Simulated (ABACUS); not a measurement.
The system is BaHg.

```
Hg Ba
1.0
     4.17876    0.00000    0.00000
     0.00000    4.17876    0.00000
     0.00000    0.00000    4.17876
Hg Ba
1 1
Direct
  0.50000 0.50000 0.50000
  0.00000 0.00000 0.00000
```

The cell comes from a database or a generator and needn't be the stable form of this composition.

| Quantity | Value |
| --- | --- |
| Program | ABACUS 3.10.1 |
| Task | single point |
| Functional | PBE |
| Potentials or basis | PseudoDojo NC SR 0.4.1 PBE standard |
| Cutoff | 898 eV |
| Density cutoff | 3592 eV |
| Basis | plane waves |
| k mesh | 7 × 7 × 7 |
| Occupations | fermi-dirac, width 0.05 eV |
| Spin | no spin polarisation |

On this cell: pressure 0.6 GPa; largest force zero by symmetry; band gap on the k mesh none (metal or under the smearing width).

The same run follows on a disturbed copy (atoms moved at random, drawn with an rms of 0.05 Å):

```
Hg Ba
1.0
     4.17876    0.00000    0.00000
     0.00000    4.17876    0.00000
     0.00000    0.00000    4.17876
Hg Ba
1 1
Cartesian
  2.1012 2.0955 2.0781
  0.0421 -0.0340 -0.0195
```

**Question.** What changes?

**Answer.** The energy (extrapolated to zero smearing) moves by +1.0 meV/atom; pressure 0.6 GPa; largest force 0.074 eV/Å; band gap on the k mesh none (metal or under the smearing width).

Forces on the atoms (eV/Å):
```
Hg   0.044 -0.058 -0.012
Ba  -0.044  0.058  0.012
```

Caveats: this release of the barium file is off.

Time and hardware: of two timed runs behind this (PBE single point; inputs of 2 atoms), the shorter took 6.4 s of wall time and the longer 37 s, on 4 MPI ranks of Intel Xeon 6975P-C (Granite Rapids). Launch command: `OMP_NUM_THREADS=1 mpirun -np 4 abacus > log`. The hosts were shared with other jobs.
